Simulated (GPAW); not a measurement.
# Moving the functional in HgF2

```
Hg F
1.0
     0.00000    2.77000    2.77000
     2.77000    0.00000    2.77000
     2.77000    2.77000    0.00000
Hg F
1 2
Direct
  0.00000 0.00000 0.00000
  0.75000 0.75000 0.75000
  0.25000 0.25000 0.25000
```

Kept alike: task band structure; k mesh 8 × 8 × 8; occupations fermi-dirac, width 0.05 eV; no spin polarisation. Program: GPAW, potentials by row: the program's PAW data sets (release 1.2.1) made for this functional (LDA); PAW data sets generated for this functional (PBEsol); GPAW PAW data sets (gpaw-data 1.2.1) (r2SCAN), cutoff 800 eV. The mesh is that of the run's cell of 3 atoms. No spin-orbit coupling.

| run | band gap (eV) | pressure (GPa) |
| --- | --- | --- |
| A | 1.677 | -0.20 |
| B | 0.833 | -5.91 |
| C | 0.949 | -0.97 |

Pressure is positive in compression; the values hold the error of the finite cutoff, so their zero can differ a little from the energy's minimum. Spin-orbit coupling, left out here, moves the band edges of heavy atoms and can close or invert small gaps. Gaps are the smaller of the mesh's and the band path's.

**Question.** The runs differ in the functional (and the potentials named above) alone: LDA; PBEsol; r2SCAN. Which run is which?

**Answer.** Run A is r2SCAN; run B is LDA; run C is PBEsol. The band gap runs from 0.833 (LDA) to 1.677 eV (r2SCAN). The pressure runs from -5.91 (LDA) to -0.20 GPa (r2SCAN).

Wall time of the runs with 3 atoms in the input: LDA band structure, 66 s; PBEsol band structure, 77 s; r2SCAN band structure, 3.3 min. They ran on one thread of Arm Neoverse V2. Each time covers all that its run computed. The hosts were shared with other jobs.
